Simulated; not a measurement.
GaN: energy above lowest point as volume scale varies

Results calculated with an electronic-structure code, not measured. Free energy against uniform scaling of the volume at fixed shape and fractions; periodic cell, basis, potentials, k mesh and filling as listed.

The cell before it is scaled or strained (space group Fm-3m, No. 225):
```
cell vectors (Å)
   0.0000     2.1352     2.1352
   2.1352     0.0000     2.1352
   2.1352     2.1352     0.0000
atoms (fractions of the cell vectors)
Ga  0.00000  0.00000  0.00000
N   0.50000  0.50000  0.50000
```

Settings of every row: functional r2SCAN; dispersion none; potentials PAW; wave cutoff 600 eV; density cutoff 2400 eV; k mesh 8x8x8; k shift 0x0x0; occupations fixed; smearing width 0 eV; spin none.

Limits: the cell comes from a prototype or a list of computed structures and needn't be the stable phase.

| row | volume scale | V (Å³/atom) | energy above lowest point (meV/atom) |
| --- | --- | --- | --- |
| 1 | 0.92 | 8.956 | 14.5 |
| 2 | 0.9467 | 9.216 | 1.2 |
| 3 | 0.9733 | 9.475 | 0 |
| 4 | 1 | 9.735 | ? |
| 5 | 1.0267 | 9.994 | 27.1 |
| 6 | 1.0533 | 10.253 | 52.6 |
| 7 | 1.08 | 10.513 | 84.6 |

Question: what energy above lowest point should row 4 give?

Worked fit of energy above lowest point. Take u = (V_r/V)^(2/3) − 1 with V_r = 9.7345 Å³ an atom, which is twice the finite (Eulerian) strain; such expansions in the strain, on which the Birch-Murnaghan equation of state is built, carry the rest volume and the bulk modulus. The shown rows have u = 0.05714, 0.03716, 0.01818, -0.01739, -0.034, -0.05. Least squares give energy above lowest point = 9.14 − 775.7 × u + 14927 × u² + 5099 × u³ meV/atom; a parabola predicts inner rows, each left out in turn, worse (root mean square 0.27 against 0.037 meV/atom). All shown rows lie on it to the printed digit. Its lowest point lies at u = 0.0256, or V = 9.372 Å³ an atom, and the curvature there gives the bulk modulus at fixed shape and fractions, B = (4/9)(1 + u)² E″(u)/V = 245 GPa. The withheld row has u = -3e-05, so the fit gives 9.14 − 775.7 × (-3e-05) + 14927 × (-3e-05)² + 5099 × (-3e-05)³ = 9.2 meV/atom.

The calculation gave 9.1 meV/atom. The fit lies 0.1 meV/atom (0.12 % of the column's range) above it, one unit of the last digit.

Time and hardware: 7 timed runs behind this (inputs of 2 atoms) needed 0.65 to 0.75 s of wall time each (median 0.69 s), on one thread of Intel Xeon 6975P-C (Granite Rapids). The hosts were shared, so the times are rough. The program was a development build.
